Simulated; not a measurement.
**AlN (P6_3/mmc), clamped-ion strain scan**

Level of theory: DFT PBEsol, scalar-relativistic, plane waves, PAW. Settings: plane waves to 420 eV, k-mesh 12×12×6 (Γ-centred), Gaussian smearing 0.05 eV. No spin polarisation. Energies are free energies at this smearing, counted from the undisturbed cell; pressure is positive in compression.

Zero of the scan (as given, not relaxed at this level; it stands at -3.5 GPa; this form isn't the usual structure):

```
Al N
1.0
     3.31212    0.00000    0.00000
    -1.65606    2.86838    0.00000
     0.00000    0.00000    4.18756
Al N
2 2
Direct
  0.33333 0.66667 0.75000
  0.66667 0.33333 0.25000
  0.33333 0.66667 0.25000
  0.66667 0.33333 0.75000
```

The cell is strained by ε times the Voigt pattern (0, 0, 0, 0, 0, 1) (xx, yy, zz, yz, xz, xy; engineering shear) with fractional coordinates fixed.

Over the sampled range (-0.1500 to 0.1312), is the undisturbed cell the lowest point?

Yes, every other sampled point lies higher.

Does the gap on the k-mesh survive along the scan?

It is 3.17 eV at the start and stays between 2.87 and 3.17 eV.

The scan:

| ε | ΔE (meV/atom) |
| --- | --- |
| -0.1500 | 115.6 |
| -0.0750 | 28.4 |
| 0.0000 | 0.0 |
| 0.0187 | 1.8 |
| 0.0375 | 7.1 |
| 0.0562 | 15.9 |
| 0.0937 | 44.5 |
| 0.1125 | 64.4 |
| 0.1312 | 88.0 |

Cost: 9 runs of about 1.1 core-minutes in all, on Arm Neoverse V2 (shared hosts).